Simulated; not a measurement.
This log comes from an electronic-structure code, run on a 16-atom cell of TiAl2O5 (Cmcm) from a materials database. The geometry is the r2SCAN minimum.

The cell:
```xyz
16
Lattice="1.7959 -4.6732 0.0000 1.7959 4.6732 0.0000 0.0000 0.0000 9.6704" Properties=species:S:1:pos:R:3 pbc="T T T"
Ti    1.7959    1.7204    7.2528
Ti    1.7959   -1.7204    2.4176
Al    1.7959    1.3133    4.2962
Al    1.7959   -1.3133    5.3742
Al    1.7959    1.3133    0.5390
Al    1.7959   -1.3133    9.1313
O     1.7959    2.9208    5.4783
O     1.7959   -2.9208    4.1921
O     1.7959   -2.9208    0.6431
O     1.7959    2.9208    9.0273
O     1.7959    0.4160    5.9667
O     1.7959   -0.4160    3.7036
O     1.7959   -2.2050    7.2528
O     1.7959    2.2050    2.4176
O     1.7959    0.4160    8.5388
O     1.7959   -0.4160    1.1316
```

Output, abridged:
```
scf.n_extra_bands = 8 over 48 filled bands (N_el = 96.0): the run solves 56 bands
Pseudopotential: Ti, paw, valence charge 12, recommended cutoff 420 eV (normal)
Pseudopotential: Al, paw, valence charge 3, recommended cutoff 420 eV (normal)
Pseudopotential: O, paw, valence charge 6, recommended cutoff 420 eV (normal)
Functional definition: HSE06
Crystal: 16 atoms, lattice volume = 162.323 Å³
Basis set: ecut = 420 eV, 3153 PW (Γ)
Bands: 56, of which v1, the nominal top of the filled ones, is band 48 counted from 1 (47 counted from 0)
Symmetry: 8 space group operations
Space group: Cmcm (ITA 63)
k-points: 14 of 32
Exchange kernel: α = 0.2500, screened, ω = 0.2079 Å⁻¹, Wigner–Seitz truncation, v(0) = 1036.7332 eV·Å³, q-mesh 4×4×2
preconditioner: auto → none  [insulator: Δε(μ)=5.609 eV  ℏωp=26.1 eV]
hybrid outer 1: dexx = +6.438e-2 eV, tail = 1.60e-4 eV
hybrid outer 2: dexx = +4.988e-6 eV, tail = 7.26e-8 eV, Δε = 2.41e-3 eV, ΔF = 2.29e-2 eV/Å
hybrid outer 3: dexx = +3.841e-9 eV, tail = 5.45e-9 eV, Δε = 1.63e-4 eV, ΔF = 2.34e-4 eV/Å
NSCF: frozen V_eff on 10 k-points
Free energy (F): -12846.709064 eV
Fermi energy:    5.782394 eV
--- Per-component energies (eV) ---
  E_band       = -657.263442
  E_kinetic    = 2441.179586
  E_local      = -6123.731237
  E_nonlocal   = 502.698781
  E_hartree    = 2371.992275
  E_xc         = -890.570714
  E_vxc        = -1054.402624
  E_exx        = -293.388890
  E_paw        = -5465.666856
  E_vpaw       = -580.240097
  E_ewald      = -5388.457124
  E_core_change = -0.789867
--- Forces (eV/Å), atoms counted from 1 ---
  atom   1  Ti      0.00000    -0.20417      0.00000
  atom   2  Ti      0.00000      0.20417      0.00000
  atom   3  Al      0.00000    -0.05443      0.06856
  atom   4  Al      0.00000      0.05443    -0.06856
  atom   5  Al      0.00000    -0.05443    -0.06856
  atom   6  Al      0.00000      0.05443      0.06856
  atom   7  O       0.00000    -0.13000      0.10215
  atom   8  O       0.00000      0.13000    -0.10215
  atom   9  O       0.00000      0.13000      0.10215
  atom  10  O       0.00000    -0.13000    -0.10215
  atom  11  O       0.00000      0.21932      0.14297
  atom  12  O       0.00000    -0.21932    -0.14297
  atom  13  O       0.00000    -0.13430      0.00000
  atom  14  O       0.00000      0.13430      0.00000
  atom  15  O       0.00000      0.21932    -0.14297
  atom  16  O       0.00000    -0.21932      0.14297
--- Stress (GPa, compression-positive) ---
       -0.927484       0.000000       0.000000
        0.000000      -1.767920       0.000000
        0.000000       0.000000      -1.794726
  P = ⅓ Tr σ = -1.4967 GPa (-14.967 kbar)
--- Band table (eV; the first three rows and the last of 14) ---
  k-point 0: bands = […, 4.7070, 4.7502, 4.8021, 5.2895, 5.4338, 5.7824, 10.7916, 10.8130, 10.9186, 11.1793, …]
  k-point 1: bands = […, 4.7359, 4.7359, 4.9938, 4.9938, 5.4184, 5.4184, 10.8021, 10.8021, 11.0493, 11.0493, …]
  k-point 2: bands = […, 4.9448, 4.9455, 4.9960, 5.1224, 5.1812, 5.5236, 10.9647, 10.9756, 11.1266, 11.1654, …]
  k-point 13: bands = […, 4.6928, 4.6928, 4.7254, 4.7254, 5.1553, 5.1553, 10.6337, 10.6337, 11.1597, 11.1597, …]
```

The file bands.tsv (bands near the Fermi energy, numbered from 0, rounded):
```tsv
# k_distance	band_43	band_44	band_45	band_46	band_47	band_48	band_49	band_50	band_51
# fermi_ev = 5.782394
# [0, 0, 0] at k_distance = 0.000000
# [-0.5, 0.5, 0] at k_distance = 0.672251
# [-0.2869217139, 0.7130782861, 0] at k_distance = 1.417721
# [0.2869217139, 0.2869217139, 0] at k_distance = 2.137904
# [0, 0, 0.5] at k_distance = 3.192981
# [0.2869217139, 0.2869217139, 0.5] at k_distance = 4.196796
# [-0.2869217139, 0.7130782861, 0.5] at k_distance = 4.916980
# [-0.5, 0.5, 0.5] at k_distance = 5.662450
# [0, 0.5, 0] at k_distance = 6.654175
# [-0.05, 0.05, 0] at k_distance = 7.569220
# levels_relative_to = fermi_ev
0.000	-1.032	-0.980	-0.493	-0.349	0.000	5.009	5.031	5.136	5.397
0.672	-1.268	-1.101	-1.012	-0.934	-0.434	4.753	4.965	5.283	5.496
1.418	-0.860	-0.849	-0.747	-0.519	-0.439	5.069	5.191	5.232	5.400
2.138	-0.860	-0.849	-0.747	-0.519	-0.439	5.069	5.191	5.232	5.400
3.193	-1.046	-0.789	-0.789	-0.364	-0.364	5.020	5.020	5.267	5.267
4.197	-1.014	-0.833	-0.833	-0.446	-0.446	5.198	5.198	5.217	5.217
4.917	-1.014	-0.833	-0.833	-0.446	-0.446	5.198	5.198	5.217	5.217
5.662	-1.090	-1.057	-1.057	-0.627	-0.627	4.851	4.851	5.377	5.377
6.654	-1.009	-0.917	-0.613	-0.533	-0.376	4.932	5.091	5.240	5.361
7.569	-1.026	-0.989	-0.519	-0.354	-0.015	4.996	5.036	5.136	5.402
```
In order the rows are Γ, Y, C₀, Σ₀, Z, A₀, E₀, T, S, Γ–Y (0.10).

**Question.** Which of these blocks stood in the input: relax, gw, phonons, dielectric, magnetization (spin_orbit)?

**Answer.** None of them. A single point prints forces and stress when the output block asks for them.

**Question.** Which k mesh was typed?

**Answer.** 4×4×2, Γ-centred.

**Question.** How were the bands filled?

**Answer.** Fixed occupations.

It took 75 s on 1 × NVIDIA H100 80GB HBM3 with 2 threads of AMD EPYC 7R13 Processor (Zen 3), on a shared host; peak host memory 2.7 GiB.

The values are computed, spin-unpolarised, and not measurements.

The program warns that its thresholds are loose for a hybrid's stress.
